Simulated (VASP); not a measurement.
Wanted: the native input for a VASP 6.6.1 run.

* Task: relaxation of cell and atoms
* Functional: revPBE
* Dispersion: D3(BJ)
* Potentials or basis: VASP PAW PBE potentials, release 64 (Ta_pv, Se)
* Cutoff: 600 eV
* k mesh: 9 × 9 × 4
* Occupations: fermi-dirac, width 0.05 eV
* Spin: no spin polarisation
* Further INCAR settings: ALGO = Fast; EDIFF = 1e-07; IBRION = 2; EDIFFG = -0.01; NSW = 60; ISIF = 3

The structure of TaSe2 lies in POSCAR:

```
TaSe2
1.0
    3.5098476785      0.0000000000      0.0000000000
   -1.7549238393      3.0396172530      0.0000000000
    0.0000000000      0.0000000000      6.5995988500
Ta Se
1 2
Direct
    0.0000000000      0.0000000000      0.0000000000
    0.3333333333      0.6666666667      0.2466072700
    0.6666666667      0.3333333333      0.7533927300
```

The cell is a database's computed one.

One way to write it, as run:

INCAR

```
SYSTEM = TaSe2
PREC = Accurate
ENCUT = 600
EDIFF = 1E-7
ISMEAR = -1
SIGMA = 0.05
LREAL = .False.
LASPH = .True.
NELM = 80
ALGO = Fast
ISIF = 3
LWAVE = .False.
LCHARG = .False.
GGA = RE
IVDW = 12
IBRION = 2
NSW = 60
EDIFFG = -0.01
```

KPOINTS

```
regular mesh
0
Gamma
  9 9 4
  0 0 0
```

Potentials or basis: VASP PAW PBE potentials, release 64 (Ta_pv, Se).

Command:

```bash
$ cat potpaw_PBE.64/Ta_pv/POTCAR potpaw_PBE.64/Se/POTCAR > POTCAR
$ mpirun -np 1 vasp_std > vasp.out
```

Results of the run:

- Relaxed volume: 20.22 Å³/atom
- Relaxed cell: a = 3.411 Å, b = 3.411 Å, c = 6.018 Å, α = 90.00°, β = 90.00°, γ = 120.00°
- Space group after relaxing (to 0.05 Å): P-3m1 (No. 164)
- Energy gained by relaxing: 62.8 meV/atom
- Ionic steps: 17
- Pressure after relaxing: 0.0 GPa
- Band gap on the k mesh: none (metal or under the smearing width)
- Dispersion energy per atom: -0.920 eV

Caveat: the PAW data sets were made with another functional, which shifts forces and pressure a little.

Run time: 5.8 min on 1 thread of AMD EPYC 9R45 96-Core Processor (Zen 5) (shared host), peak memory 0.23 GiB.
